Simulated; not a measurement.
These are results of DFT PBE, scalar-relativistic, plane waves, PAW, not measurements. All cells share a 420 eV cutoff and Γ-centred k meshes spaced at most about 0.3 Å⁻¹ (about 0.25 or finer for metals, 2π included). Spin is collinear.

Temperature and zero-point effects are left out.

Two forms of MnSiIr were relaxed alike.

A. (parallel moments up to 3.9 μB)

Space group Pmmm (No. 47). a = 2.755 Å, b = 3.940 Å, c = 5.143 Å, α = 90.00°, β = 90.00°, γ = 90.00°
| atom | site | symmetry | x | y | z |
| --- | --- | --- | --- | --- | --- |
| Mn | 1e | mmm | 0.0000 | 0.5000 | 0.0000 |
| Si | 1d | mmm | 0.5000 | 0.0000 | 0.5000 |
| Ir | 1g | mmm | 0.0000 | 0.5000 | 0.5000 |

B. (parallel moments up to 1.0 μB)

Space group P4/mmm (No. 123). a = 3.170 Å, b = 3.170 Å, c = 4.662 Å, α = 90.00°, β = 90.00°, γ = 90.00°
| atom | site | symmetry | x | y | z |
| --- | --- | --- | --- | --- | --- |
| Mn | 1c | 4/mmm | 0.5000 | 0.5000 | 0.0000 |
| Si | 1a | 4/mmm | 0.0000 | 0.0000 | 0.0000 |
| Ir | 1d | 4/mmm | 0.5000 | 0.5000 | 0.5000 |

Task: Which would you expect to be lower, and how large is the difference?

Result: A is lower, by 0.66 eV/atom. A has space group Pmmm (No. 47), 18.6 Å³/atom and no gap on its mesh; B has space group P4/mmm (No. 123), 15.6 Å³/atom and no gap. Counting Si atoms around Ir and Mn (those within 1.25 times the shortest such distance or 1.15 times the sum of covalent radii, 1.27 where that leaves under three; the shortest distance is added where it exceeds 1.18 times the sum of covalent radii), A has Mn 8 from 3.5 Å, Ir 4 and B has Mn 4, Ir 8 from 3.2 Å. The lower one is the more open, so pressure narrows the difference. Even the lower one lies +0.23 eV/atom against the reference forms of the elements (uncorrected), so neither is stable at this level. In A, around Mn lie 2 Ir at 2.57 Å and 2 Mn at 2.76 Å; around Si lie 4 Ir at 2.40 Å and 2 Si at 2.76 Å; Ir has 4 Si at 2.40 Å, 2 Mn at 2.57 Å and 2 Ir at 2.76 Å. In B, Mn is surrounded by 4 Si at 2.24 Å and 2 Ir at 2.33 Å; Si has 4 Mn at 2.24 Å; Ir is surrounded by 2 Mn at 2.33 Å. Both come from invented guesses. The lowest form computed isn't among them: it has space group Pnma (No. 62), 14.0 Å³/atom, is reached from a Materials Project cell and lies 0.75 eV/atom below the best shown.

These runs have no spin–orbit coupling, which can matter for Ir. Another magnetic order may lie lower. Cells relaxed within their symmetry can be saddle points. Some candidate types were left out of the draw beforehand, so a known form may be missing.
